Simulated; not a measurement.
Crystal: PbO (Litharge).

```xyz
4
Lattice="3.9900 0.0000 0.0000 0.0000 3.9900 0.0000 0.0000 0.0000 5.0100" Properties=species:S:1:pos:R:3 pbc="T T T"
Pb    1.9950    0.0000    3.8076
Pb    0.0000    1.9950    1.2024
O     1.9950    1.9950    0.0000
O     0.0000    0.0000    0.0000
```

Base run:

```yaml
Program: an electronic-structure code
Functional: HSE06 form with a typed share of exact exchange
Potentials_or_basis: built-in PAW
Cutoff: "420 eV (not typed: the program's choice for these potentials)"
k_mesh: 4 × 4 × 3
Occupations: fermi-dirac, width 0.05 eV
Spin: no spin polarisation
```

Its results: band gap on the k mesh 2.26 eV, indirect (least direct gap 3.88 eV); pressure -3.1 GPa; largest force 1.005 eV/Å.

Task: The run is repeated on the same cell with these changes: share of exact exchange from 0.4 to 0.25. What comes out?

Result: Band gap on the k mesh 1.82 eV, indirect (least direct gap 3.23 eV); pressure -0.9 GPa; largest force 0.650 eV/Å.

Caveats: odd divisions of the mesh miss points on the zone boundary, where band edges often lie, so the gap on the mesh can be too wide; spin-orbit coupling is left out, which as a rule narrows the gap of such compounds by several tenths of an eV; the PAW data sets come from PBE, with cores solved anew for the run's functional, which leaves a small shift of forces and pressure; the thresholds are loose for stress; forces of over 1 eV/Å show positions far from the minimum, so gaps and moduli don't describe the material at rest (some runs).

A k mesh can miss the band edges.

Of two timed runs behind this (inputs of 4 atoms), the shorter took 17 s of wall time and the longer 18 s, on 2 threads of Intel Xeon 6975P-C (Granite Rapids). Launch command: `dft run input.yaml --threads 2 --pin off --max-ram 5632MiB --backend cpu --events-out ev --progress --plain --runs-dir out`. The hosts were shared with other jobs. The program was a development build.
